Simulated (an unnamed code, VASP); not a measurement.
# Cross-check of Si53BC54 (B_Si) between VASP and the unnamed code

Wanted: the spread between two codes on one cell, functional and k mesh. Of the first pair: The structure shown is the start of the unnamed-code relaxation below; VASP solves that cell, so the two are compared at the walk's first step.

Main program and level: unnamed code; plane waves, with VASP 6.6.1 beside it; r2SCAN.

## (1) Set-up

The cell holds 108 atoms: 53 Si, 54 C and 1 B. Its edges and angles: a = 9.236 Å, b = 9.236 Å, c = 15.108 Å, α = 90.0°, β = 90.0°, γ = 120.0°. It derives from SiC (SiC (P6_3mc)). Nearest the centre at fractional (0.667, 0.667, 0.500): B108 at 0.05 Å, C88 at 1.84 Å, C82 at 1.85 Å, C103 at 1.91 Å, C106 at 1.92 Å, Si41 at 3.05 Å, Si26 at 3.05 Å, Si33 at 3.05 Å. The cell carries charge +1.

## (2) the unnamed code: relaxation, r2SCAN

The unnamed code runs on its PAW soft_1 files.

The two programs are compared at the cell with which this relaxation starts, whose forces are those of its first step.

Input file input.yaml:

```yaml
crystal:
  lattice:
    - [3.07866498, 0.0, 0.0]
    - [-1.53933249, 2.66620208, 0.0]
    - [0.0, 0.0, 15.1078644]
  atoms:
    - { symbol: Si, position: [0.33333333, 0.66666667, 0.8329854] }
    - { symbol: Si, position: [0.66666667, 0.33333333, 0.3329854] }
    - { symbol: Si, position: [0.66666667, 0.33333333, 0.66650102] }
    - { symbol: Si, position: [0.33333333, 0.66666667, 0.16650102] }
    - { symbol: Si, position: [0.0, 0.0, 0.49972248] }
    - { symbol: Si, position: [0.0, 0.0, 0.99972248] }
    - { symbol: C, position: [0.0, 0.0, 0.87436694] }
    - { symbol: C, position: [0.0, 0.0, 0.37436694] }
    - { symbol: C, position: [0.33333333, 0.66666667, 0.70799668] }
    - { symbol: C, position: [0.66666667, 0.33333333, 0.20799668] }
    - { symbol: C, position: [0.66666667, 0.33333333, 0.54152848] }
    - { symbol: C, position: [0.33333333, 0.66666667, 0.04152848] }
  supercell: [3, 3, 1]
  defects: [{ substitution: { at: 100, symbol: B } }]
total_charge: 1
basis:
  ecutwfc: 500
  xc_grid: 2
hamiltonian:
  xc: r2scan
  pseudopotentials: { kind: paw, paw: { folder: soft_1 } }
kpoints:
  mp_grid: { grid: [1, 1, 1], shift: [0.25, 0.25, 0.25] }
scf:
  occupations: { method: fixed }
  max_iter: 100
output:
  forces: true
  charged_corrections:
    epsilon: [7.09, 7.09, 7.35]
    static_epsilon: [10.43, 10.43, 10.95]
relax:
  f_tol: 0.02
  max_steps: 80
  random_displacement: { amplitude: 0.05, seed: 1657 }
checkpoint:
  write: "../qp1.relax.run"
  compress: false
  write_wavefunctions: true
  write_every: 100000
```

Launch:

```
dft run input.yaml --threads 4 --pin off --max-ram 15073MiB --backend cpu --events-out ev --progress --plain --runs-dir out
```

Numbers of over 12 decimals in the logs are rounded to 6 here.

The program printed:

```text
Engine: dft, aarch64-unknown-linux-gnu
Pseudopotentials: kind: paw
Pseudopotential: Si, paw, valence charge 4, recommended cutoff 500 eV (meta_gga), soft_1/Si.paw
Pseudopotential: C, paw, valence charge 4, recommended cutoff 500 eV (meta_gga), soft_1/C.paw
Pseudopotential: B, paw, valence charge 3, recommended cutoff 500 eV (meta_gga), soft_1/B.paw
Functional definition: r2SCAN
  parameter k0 = 0.174
  parameter k1 = 0.065
  parameter a1 = 4.9479
  exchange = r2scan_x(k0 = k0, k1 = k1, a1 = a1)
  correlation = r2scan_c
Crystal: 108 atoms, lattice volume = 1116.095 Å³
Basis set: ecut = 500 eV, 28399 PW (Γ), exchange–correlation on 144×144×240 points (8 copies of the dense FFT grid, shifted against one another)
Bands: 323, of which v1, the nominal top of the filled ones, is band 215 counted from 1 (214 counted from 0)
Symmetry: 1 space group operations
k-points: 1
Non-local potential: Si, projectors of the file, l = 0: 2, l = 1: 2, l = 2: 1
Non-local potential: C, projectors of the file, l = 0: 2, l = 1: 2, l = 2: 1
Non-local potential: B, projectors of the file, l = 0: 2, l = 1: 2, l = 2: 1
PAW form: soft (Blöchl's): semilocal exchange-correlation on the pseudo side does not see the compensation charge
PAW frozen core: Si, regenerated for the run's functional (the file was generated under x = pbe(κ = 0.804, μ = 0.219515), c = pbe(β = 0.066725))
PAW frozen core: C, regenerated for the run's functional (the file was generated under x = pbe(κ = 0.804, μ = 0.219515), c = pbe(β = 0.066725))
PAW frozen core: B, regenerated for the run's functional (the file was generated under x = pbe(κ = 0.804, μ = 0.219515), c = pbe(β = 0.066725))
PAW one-centre angular grid: Si, 302 points (default); XC on 160 Gauss nodes
PAW one-centre angular grid: C, 302 points (default); XC on 219 of its mesh's 2255 points in the sphere
PAW one-centre angular grid: B, 302 points (default); XC on 223 of its mesh's 2233 points in the sphere
Initial density: superposition of atomic densities (chi_scale 0.1, normalization cell, long waves kept (reshape's long-wave potential 0.08 eV rms))
Initial wavefunctions: pseudopotential atomic-orbital guess
Functional: x = r2scan, c = r2scan; τ floored in thin density (d = 2e-4 eV/Å³)
SCF iter   1: F=—  HF=-47713.293639 eV  |F-HF|=—  |Δ(HF+E_count)|=         —  Δρ=1.32e-1  dr2=2.38e2  dr2_τ=2.69e1  ethr=3.10e-3  ⟨swp⟩=5.0  Hψ=1106  notcnv=0  defer=105
preconditioner: auto → Resta (q_TF=auto, 2.327 Å⁻¹)  ε∞=3.9  [insulator: Δε(μ)=0.172 eV  Ē_g=13.609 eV  n_scr=244 (ndim 8)  ℏωp=23.0 eV  f_vac=0.000  ε∞_Penn≈3.9]
SCF iter   2: F=—  HF=-47654.215113 eV  |F-HF|=—  |Δ(HF+E_count)|=    5.91e1  Δρ=4.86e-2  dr2=2.61e1  dr2_τ=2.79e0  ethr=3.10e-3  ⟨swp⟩=3.0  Hψ=675  notcnv=0  defer=103
SCF iter   3: F=—  HF=-47656.058673 eV  |F-HF|=—  |Δ(HF+E_count)|=    1.84e0  Δρ=2.06e-2  dr2=6.27e0  dr2_τ=2.07e-1  ethr=3.10e-3  ⟨swp⟩=3.0  Hψ=430  notcnv=0  defer=105
SCF iter   4: F=—  HF=-47656.279722 eV  |F-HF|=—  |Δ(HF+E_count)|=   2.21e-1  Δρ=1.00e-2  dr2=3.45e0  dr2_τ=9.41e-2  ethr=1.46e-3  ⟨swp⟩=3.0  Hψ=352  notcnv=0  defer=105
SCF iter   5: F=—  HF=-47656.116672 eV  |F-HF|=—  |Δ(HF+E_count)|=   1.63e-1  Δρ=2.56e-3  dr2=1.43e-1  dr2_τ=4.04e-3  ethr=8.03e-4  ⟨swp⟩=3.0  Hψ=253  notcnv=0  defer=105
SCF iter   6: F=—  HF=-47656.110344 eV  |F-HF|=—  |Δ(HF+E_count)|=   6.33e-3  Δρ=1.09e-3  dr2=2.50e-2  dr2_τ=6.62e-4  ethr=3.33e-5  ⟨swp⟩=3.0  Hψ=389  notcnv=0  defer=106
SCF iter   7: F=—  HF=-47656.111585 eV  |F-HF|=—  |Δ(HF+E_count)|=   1.24e-3  Δρ=5.72e-4  dr2=1.48e-2  dr2_τ=3.19e-4  ethr=5.81e-6  ⟨swp⟩=3.0  Hψ=338  notcnv=0  defer=106
SCF iter   8: F=—  HF=-47656.110671 eV  |F-HF|=—  |Δ(HF+E_count)|=   9.14e-4  Δρ=1.95e-4  dr2=1.76e-3  dr2_τ=3.56e-5  ethr=3.44e-6  ⟨swp⟩=2.0  Hψ=281  notcnv=0  defer=106
SCF iter   9: F=—  HF=-47656.110060 eV  |F-HF|=—  |Δ(HF+E_count)|=   6.11e-4  Δρ=6.20e-5  dr2=6.17e-5  dr2_τ=5.60e-6  ethr=4.08e-7  ⟨swp⟩=2.0  Hψ=330  notcnv=0  defer=106
SCF iter  10: F=-47656.110053 eV  HF=-47656.110057 eV  |F-HF|=4.29e-6  |Δ(HF+E_count)|=   3.06e-6  Δρ=2.67e-5  dr2=1.00e-5  dr2_τ=4.62e-7  ethr=2.33e-9  ⟨swp⟩=5.0  Hψ=1082  notcnv=0
SCF 1 converged in 10 iterations: F = -47656.110053 eV  dr2 = 1.00e-5
  greatest PAW one-centre occupation: 0.669 electrons in one spin orbital (limit 2), on the C atom at site 34 (counted from 0), in its partial waves of l = 0
relax step   1: F+E_penalty+E_count = -47656.11005272 eV  Δ(F+E_penalty+E_count) = +0.000e0 eV  max|allowed force component| = 2.288e0 eV/Å  Δτ_max = 0.0000 Å  (10 SCF iters, dr2 threshold 1.00e-5 eV, accepted)
Initial density: handed on by an earlier stage of this run
Initial wavefunctions: those handed on with the density
iter 1 solved again at ethr=2.86e-4 eV; its pass at ethr=3.10e-3 eV (dr2=1.23e0 eV) is discarded
[...]
- { symbol: Si, position: [0.222258, 0.110606, 0.665706] }
    - { symbol: Si, position: [0.111280, 0.221820, 0.166186] }
    - { symbol: Si, position: [-0.00401756, -0.00362453, 0.498406] }
    - { symbol: Si, position: [0.000562347, -0.00121296, 0.999883] }
    - { symbol: C, position: [0.000871627, -0.00157159, 0.874362] }
    - { symbol: C, position: [-0.0001277, 0.00119218, 0.373906] }
    - { symbol: C, position: [0.111518, 0.221333, 0.707990] }
    - { symbol: C, position: [0.222143, 0.111014, 0.208020] }
    - { symbol: C, position: [0.221296, 0.111827, 0.540874] }
    - { symbol: C, position: [0.111411, 0.221161, 0.041429] }
    - { symbol: Si, position: [0.111726, 0.554216, 0.833267] }
    - { symbol: Si, position: [0.221613, 0.444223, 0.332240] }
    - { symbol: Si, position: [0.222498, 0.443730, 0.666702] }
    - { symbol: Si, position: [0.111199, 0.555027, 0.166157] }
    - { symbol: Si, position: [0.000311437, 0.332872, 0.499266] }
    - { symbol: Si, position: [0.000581077, 0.332164, 0.999697] }
    - { symbol: C, position: [0.000828202, 0.331789, 0.874350] }
    - { symbol: C, position: [-0.000374074, 0.334109, 0.374412] }
    - { symbol: C, position: [0.111655, 0.554613, 0.708100] }
    - { symbol: C, position: [0.222040, 0.444221, 0.207927] }
    - { symbol: C, position: [0.221859, 0.444254, 0.541808] }
    - { symbol: C, position: [0.111484, 0.554578, 0.041418] }
    - { symbol: Si, position: [0.110806, 0.887036, 0.832432] }
    - { symbol: Si, position: [0.222629, 0.778542, 0.332574] }
    - { symbol: Si, position: [0.221426, 0.776397, 0.666569] }
    - { symbol: Si, position: [0.111338, 0.888513, 0.166812] }
    - { symbol: Si, position: [-0.00320632, 0.664209, 0.498655] }
    - { symbol: Si, position: [0.00042002, 0.665402, 0.999721] }
    - { symbol: C, position: [0.0008138, 0.665186, 0.874263] }
    - { symbol: C, position: [-0.000119971, 0.667013, 0.374380] }
    - { symbol: C, position: [0.109391, 0.887449, 0.706553] }
    - { symbol: C, position: [0.222185, 0.777345, 0.208181] }
    - { symbol: C, position: [0.220040, 0.779157, 0.541784] }
    - { symbol: C, position: [0.111219, 0.887687, 0.041654] }
    - { symbol: Si, position: [0.445508, 0.221828, 0.832417] }
    - { symbol: Si, position: [0.555105, 0.111144, 0.332534] }
    - { symbol: Si, position: [0.556428, 0.111516, 0.666553] }
    - { symbol: Si, position: [0.444761, 0.222009, 0.166729] }
    - { symbol: Si, position: [0.332411, 0.000787988, 0.498990] }
    - { symbol: Si, position: [0.334116, -0.00114908, 1.000010] }
    - { symbol: C, position: [0.333833, -0.00139783, 0.873594] }
    - { symbol: C, position: [0.333051, 0.000558407, 0.374234] }
    - { symbol: C, position: [0.445369, 0.223520, 0.706550] }
    - { symbol: C, position: [0.555671, 0.110900, 0.208180] }
    - { symbol: C, position: [0.554018, 0.113405, 0.541790] }
    - { symbol: C, position: [0.444910, 0.221312, 0.041734] }
    - { symbol: Si, position: [0.445240, 0.553905, 0.833367] }
    - { symbol: Si, position: [0.555022, 0.445393, 0.334014] }
[...]
- { symbol: Si, position: [0.777754, 0.555125, 0.166625] }
    - { symbol: Si, position: [0.668816, 0.336338, 0.498605] }
    - { symbol: Si, position: [0.667186, 0.332265, 0.999727] }
[...]
- { symbol: C, position: [0.889060, 0.444245, 0.541781] }
    - { symbol: C, position: [0.778123, 0.554585, 0.041699] }
    - { symbol: Si, position: [0.778750, 0.887393, 0.833389] }
    - { symbol: Si, position: [0.888402, 0.778662, 0.334136] }
    - { symbol: Si, position: [0.885521, 0.773937, 0.664477] }
    - { symbol: Si, position: [0.778005, 0.888364, 0.166926] }
    - { symbol: B, position: [0.686425, 0.646693, 0.491749] }
    - { symbol: Si, position: [0.667187, 0.665439, 0.999949] }
    - { symbol: C, position: [0.667564, 0.665095, 0.874492] }
    - { symbol: C, position: [0.668546, 0.665125, 0.383859] }
    - { symbol: C, position: [0.778497, 0.888092, 0.708046] }
    - { symbol: C, position: [0.887880, 0.777012, 0.209031] }
    - { symbol: C, position: [0.871848, 0.768955, 0.538228] }
    - { symbol: C, position: [0.778030, 0.887738, 0.041882] }
```

Wall time 6 min (4 threads of Arm Neoverse V2, shared host); peak memory 3 GiB.

## (3) VASP: single point, r2SCAN, start cell, pair 1

The same cell, functional and mesh now go to VASP, with its own data sets.

Lines of VASP's logs that name or quote its potential files are left out.

Input file INCAR:

```
SYSTEM = Si53BC54
PREC = Accurate
ENCUT = 580
EDIFF = 1E-06
NELM = 120
ISMEAR = 0
SIGMA = 0.01
LREAL = Auto
ALGO = Normal
METAGGA = R2SCAN
LASPH = .TRUE.
NELECT = 430
NBANDS = 296
LORBIT = 11
LWAVE = .FALSE.
LCHARG = .FALSE.
ISIF = 2
ISYM = 0
GGA_COMPAT = .FALSE.
EFERMI = MIDGAP
LMIXTAU = .TRUE.
NCORE = 2
```

Input file POSCAR:

```
Si53BC54
1.0
    9.2359949282      0.0000000000      0.0000000000
   -4.6179974641      7.9986062370      0.0000000000
    0.0000000000      0.0000000000     15.1078644027
Si C B
53 54 1
Direct
    0.1163530690      0.2219057855      0.8331478007
    0.2207304387      0.1086161731      0.3299545764
[... 2 atom lines left out ...]
    0.9977188818      0.9974189253      0.4967696823
[... 2 atom lines left out ...]
    0.2181658735      0.4400967988      0.3309044791
    0.2168526368      0.4425931087      0.6648849720
[... 5 atom lines left out ...]
    0.2164122605      0.7739379608      0.6654217785
[... 1 atom line left out ...]
    0.0052633045      0.6703606655      0.5013856888
[... 8 atom lines left out ...]
    0.5540306787      0.4430298098      0.3361700810
    0.5503067643      0.4413366398      0.6647280338
[... 1 atom line left out ...]
    0.3280954568      0.3303375515      0.4979308656
[... 2 atom lines left out ...]
    0.5527602741      0.7812122281      0.3331771365
    0.5612309302      0.7807433964      0.6651159113
[... 1 atom line left out ...]
    0.3324288199      0.6618743120      0.4978031176
[... 2 atom lines left out ...]
    0.8940862021      0.1129137969      0.3312120672
    0.8906192853      0.1142861610      0.6693505270
[... 1 atom line left out ...]
    0.6712534164      0.9987605341      0.4990969471
[... 2 atom lines left out ...]
    0.8875507675      0.4385055216      0.3332539839
    0.8911728566      0.4413592688      0.6681780913
[... 1 atom line left out ...]
    0.6697016895      0.3307116167      0.4983197360
[... 2 atom lines left out ...]
    0.8874410791      0.7813435010      0.3311176793
    0.8944097959      0.7784940045      0.6655803052
[... 3 atom lines left out ...]
    0.0016034190      0.9959861757      0.3756181449
[... 2 atom lines left out ...]
    0.2279259342      0.1157700445      0.5407449910
[... 5 atom lines left out ...]
    0.2218911309      0.4389814795      0.5408693633
[... 2 atom lines left out ...]
    0.0003738593      0.6711019196      0.3764086603
    0.1169644421      0.8915622033      0.7068453036
[... 1 atom line left out ...]
    0.2188697718      0.7791676219      0.5394574496
[... 3 atom lines left out ...]
    0.4388629499      0.2205014158      0.7066576530
[... 1 atom line left out ...]
    0.5511799370      0.1050609288      0.5414231146
[... 2 atom lines left out ...]
    0.3389798754      0.3383664503      0.3748039332
    0.4447848458      0.5505716708      0.7070004546
    0.5561190174      0.4398333779      0.2093812809
    0.5545631679      0.4479685452      0.5393751746
[... 2 atom lines left out ...]
    0.3325540166      0.6671108493      0.3776108157
    0.4490965244      0.8883307653      0.7093301021
    0.5502998975      0.7762743678      0.2063419367
    0.5603939621      0.7767693290      0.5415372274
[... 2 atom lines left out ...]
    0.6640030813      0.0026832175      0.3726524047
[... 2 atom lines left out ...]
    0.8830116861      0.1082593610      0.5404023218
[... 2 atom lines left out ...]
    0.6719831990      0.3375583095      0.3758204898
    0.7776612666      0.5503048743      0.7070622767
[... 1 atom line left out ...]
    0.8900441755      0.4419128652      0.5441677778
[... 2 atom lines left out ...]
    0.6723936717      0.6713162070      0.3736134936
    0.7792938920      0.8919273919      0.7108889591
    0.8868280380      0.7759498113      0.2110829112
    0.8937911937      0.7768778479      0.5416696749
[... 1 atom line left out ...]
    0.6629231543      0.6623236403      0.4975447091
```

Input file KPOINTS:

```
Points of the shifted mesh
1
Reciprocal
 0.2500000000  0.2500000000  0.2500000000 1
```

The projector-augmented-wave data sets are Si, C and B (PBE family, release 64).

Launch:

```
mpirun -np 8 vasp_std
```

The program printed:

```text
[banner, memory and clock lines left out]
running    8 mpi-ranks, on    1 nodes
[...]
|                                                                             |
|               ----> ADVICE to this user running VASP <----                  |
|                                                                             |
|     You enforced a specific xc type in the INCAR file but a different       |
|     [... a line on the potential file left out ...]
|     I HOPE YOU KNOW WHAT YOU ARE DOING!                                     |
|                                                                             |

 LDA part: xc-table for (None), standard interpolation
 POSCAR, INCAR and KPOINTS ok, starting setup
[...]
entering main loop
       N       E                     dE             d eps       ncg     rms          rms(c)
DAV:   1     0.118526926988E+04    0.11853E+04   -0.21656E+05   592   0.148E+03
DAV:   2    -0.104322043280E+04   -0.22285E+04   -0.21056E+04   720   0.254E+02
DAV:   3    -0.120101253712E+04   -0.15779E+03   -0.15588E+03   728   0.623E+01
DAV:   4    -0.120454152730E+04   -0.35290E+01   -0.35137E+01   720   0.101E+01
DAV:   5    -0.120464150655E+04   -0.99979E-01   -0.99809E-01   728   0.160E+00BRMIX: very serious problems
 the old and the new charge density differ
 old charge density:   431.00000 new  430.00000
    0.666E+01
DAV:   6    -0.110608091038E+04    0.98561E+02   -0.28069E+02   680   0.227E+01    0.373E+01
DAV:   7    -0.104819614976E+04    0.57885E+02   -0.19506E+01   720   0.828E+00    0.154E+01
DAV:   8    -0.109976422875E+04   -0.51568E+02   -0.16332E+01   632   0.777E+00    0.971E+00
DAV:   9    -0.106672528754E+04    0.33039E+02   -0.50786E+00   632   0.470E+00    0.406E+00
[...]
DAV:  24    -0.104772027401E+04   -0.11011E-05   -0.73224E-07   360   0.245E-03    0.242E-03
DAV:  25    -0.104772027203E+04    0.19789E-05   -0.66970E-07   344   0.184E-03    0.700E-04
DAV:  26    -0.104772027230E+04   -0.27214E-06   -0.19168E-07   344   0.989E-04
   1 F= -.10477203E+04 E0= -.10477203E+04  d E =-.205056E-16
```

Hardware: 8 MPI ranks of AMD EPYC 7R43 (Zen 3), shared host.

From OUTCAR (step 3):

```text
  FREE ENERGIE OF THE ION-ELECTRON SYSTEM (eV)
  ---------------------------------------------------
  free  energy   TOTEN  =     -1047.7202723015 eV

  energy  without entropy=    -1047.7202723015  energy(sigma->0) =    -1047.72027230
```

The run ends at a pressure of -2.48 GPa, with forces up to 2.4 eV/Å.

## (4) Side by side

Known differences besides the potentials themselves: VASP keeps PBE cores, the unnamed code makes them for the functional; fixed occupations in the unnamed code, narrow Gaussian smearing in VASP; the cutoff is 500 eV in the unnamed code and 580 eV in VASP (PREC = Accurate, projectors in real space). Total energies have different zeros and are not compared.

Forces on 10 of the 108 atoms, those with the largest forces and the largest differences (eV/Å; atoms numbered as in POSCAR):

```tsv
atom	unnamed code x, y, z	VASP x, y, z
Si5	0.515, -0.208, 1.745	0.513, -0.205, 1.733
Si13	-0.299, 2.239, -0.919	-0.294, 2.231, -0.914
Si17	-1.442, -1.504, -1.007	-1.434, -1.497, -1.000
Si21	-1.687, -1.190, -0.939	-1.677, -1.184, -0.934
Si36	0.000, -0.408, 2.222	0.002, -0.409, 2.212
Si40	-1.360, 0.729, -0.910	-1.349, 0.723, -0.904
Si50	0.596, -0.891, 1.573	0.596, -0.883, 1.562
C70	1.564, -0.792, 1.301	1.558, -0.791, 1.295
C103	-1.261, -0.622, 1.923	-1.256, -0.619, 1.915
C106	-2.288, 0.085, -0.335	-2.280, 0.084, -0.331
```

The forces differ by 4.3 meV/Å r.m.s., which is 0.5 % of the r.m.s. force of 0.840 eV/Å (both taken over all components). The cell carries a charge of +1 e against a uniform background, so its pressure also hangs on how the neutralising background is counted, and in a defect's cell a gap may be the spacing between its levels.

## (5) the unnamed code: relaxation, r2SCAN

This run makes the geometry at which the two programs are then compared.

The structure compared here is the end of the unnamed-code relaxation.

This is the run of step 2 again, met here at its other cell.

[end of part 1 of 2]

[Lines on the potential files, build, host, timing and source positions are cut from VASP's logs without a mark.]

[Logs are printed without paths, hosts, clocks, repeated set-up lines and the standing remarks that a program may print on its own settings, such as how far it seeks lower states.]

[Hosts, paths, dates, database ids (printed as entryN), source tags and the programs' standing remarks are cut or masked in the printed files.]

[VASP runs that did not converge can be left out without a line of their own.]
